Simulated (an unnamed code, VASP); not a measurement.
HgS in VASP and in the unnamed code

```
Hg S
1.0
     0.00000    2.92585    2.92585
     2.92585    0.00000    2.92585
     2.92585    2.92585    0.00000
Hg S
1 1
Direct
  0.00000 0.00000 0.00000
  0.75000 0.75000 0.75000
```

Measurements of this composition are mostly on another form, of space group No. 152.

Alike in both runs: task relaxation of cell and atoms; functional PBE; k mesh 6 × 6 × 6; occupations fermi-dirac, width 0.05 eV; spin-orbit coupling, no magnetisation.

|  | VASP | unnamed code |
| --- | --- | --- |
| version | VASP 6.6.1 | unnamed code |
| potentials or method | VASP PAW PBE potentials, release 64 (Hg, S) | unnamed-code PAW |
| plane-wave cutoff (eV) | 600 | 420 |
| valence electrons in the cell | 18 | 26 |

|  | VASP | unnamed code | unnamed code less VASP |
| --- | --- | --- | --- |
| gap on the k mesh at the Fermi level, each at its own relaxed structure (eV) | 0.10 | 0.09 | -0.003 |
| relaxed volume (Å³/atom) | 26.81 | 26.59 | -0.230 |
| relaxed cell length with the largest relative difference (Å) | 4.233 | 4.221 | -0.0121 |
| energy change over the relaxation (meV/atom) | -22 | -16 | +5.4 |

The two sets of potentials don't hold the same shells in valence.

Caveats: the plane-wave basis is chosen anew once the cell has moved, so the energies of steps on either side of that aren't comparable (unnamed code). PBE usually gives volumes a little too large and moduli too small. Zero-point motion and thermal expansion aren't in these numbers.

Time and hardware:

|  | VASP | unnamed code |
| --- | --- | --- |
| wall time | not given | 13 s |
| run on | 1 core | 2 threads |
| processor | AMD EPYC 9R14 (Zen 4) | Arm Neoverse V2 |
| launch command | `mpirun -np 1 vasp_ncl > vasp.out` | `dft run input.yaml --threads 2 --pin off --max-ram 5632MiB --backend cpu --events-out ev --progress --plain --runs-dir out` |

Each run was timed once on a shared host, so it is rough. The unnamed code's time covers its whole relaxation, of 4 steps. The unnamed code was a development build. These times show the scale of the cost.
